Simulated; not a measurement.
Size effect of resistivity from band structure

Plane-wave DFT, PBEsol, scalar-relativistic PAW potentials, cutoff 420 eV, no spin-orbit coupling; no spin polarisation. Relaxed crystals; Boltzmann transport at 300 K with one relaxation time τ for all states, on bands interpolated from the mesh shown (Fermi–Dirac smearing 0.15 eV in the self-consistent run).

| metal | k mesh | σ/τ xx, yy, zz (10²⁰ Ω⁻¹ m⁻¹ s⁻¹) | N(E_F) (states eV⁻¹ nm⁻³, both spins) |
| --- | --- | --- | --- |
| TaC (Fm-3m) | 16×16×16 | 14.07, 14.07, 14.07 | 28.2 |
| BiTe (Fm-3m) | 12×12×12 | 20.86, 20.86, 20.86 | 20.5 |
| Mo (Im-3m) | 20×20×20 | 15.93, 15.93, 15.93 | 38.1 |
| W₃N₄ (Pm-3m) | 8×8×8 | 14.01, 14.01, 14.01 | 45.7 |
| Pt (Fm-3m) | 20×20×20 | 16.11, 16.11, 16.11 | 133.1 |

**Question.** Get the Fermi velocity and ρλ of each, along its best-conducting axis, without knowing τ.

**Answer.** The trace of σ/τ is e²N(E_F)⟨v²⟩, which gives the root mean square velocity. With ρ = 1/((σ/τ)τ) and λ = vτ the time drops out: ρλ = v/(σ/τ).
```tsv
metal	v (10⁵ m/s)	ρλ (10⁻¹⁶ Ω m²)
Pt (Fm-3m)	4.76	3.0
W₃N₄ (Pm-3m)	7.58	5.4
Mo (Im-3m)	8.85	5.6
BiTe (Fm-3m)	13.81	6.6
TaC (Fm-3m)	9.66	6.9
```

ρλ measures the inverse of the Fermi surface's area in k space (1/(ρλ) = e²S_F/(12π³ħ) for an isotropic metal), not the velocity: slow d electrons on a large surface can match fast s electrons. Copper's value in the literature is about 6.7×10⁻¹⁶ Ω m².

**Question.** How much resistivity do surfaces and grain boundaries add in a square wire 6 nm wide, with diffuse surfaces, grains as wide as the wire and a reflection coefficient of 0.3?

**Answer.** In the common approximations to Fuchs–Sondheimer and Mayadas–Shatzkes, Δρ = ρλ [3(1 − p)/(4d) + 3R/(2D(1 − R))], with specularity p = 0, R = 0.3, and width d and grain size D both 6 nm, so Δρ = ρλ × 2.32×10⁸ m⁻¹: Pt (Fm-3m) 6.9 μΩ cm, W₃N₄ (Pm-3m) 12.6 μΩ cm, Mo (Im-3m) 12.9 μΩ cm, BiTe (Fm-3m) 15.4 μΩ cm, TaC (Fm-3m) 15.9 μΩ cm. The rise is smallest in Pt (Fm-3m). The wire's resistivity is this plus the bulk value, which needs phonon and disorder scattering and wasn't computed, so a small ρλ is needed but not enough: a wire metal must also be stable, stay ordered and resist electromigration and oxidation. One τ for all states gives, as a rule, a lower ρλ than one λ would, by some tens of per cent where velocities vary over the Fermi surface, which flatters d metals against copper, and the values hang on the mesh.

Spin-orbit coupling, left out, matters for the members with heavy elements.

Cost: about 15 core-minutes for the runs cited, on AMD EPYC 9R45 (Zen 5), Intel Xeon 6975P-C (Granite Rapids), Arm Neoverse V2 and other processors (shared hosts).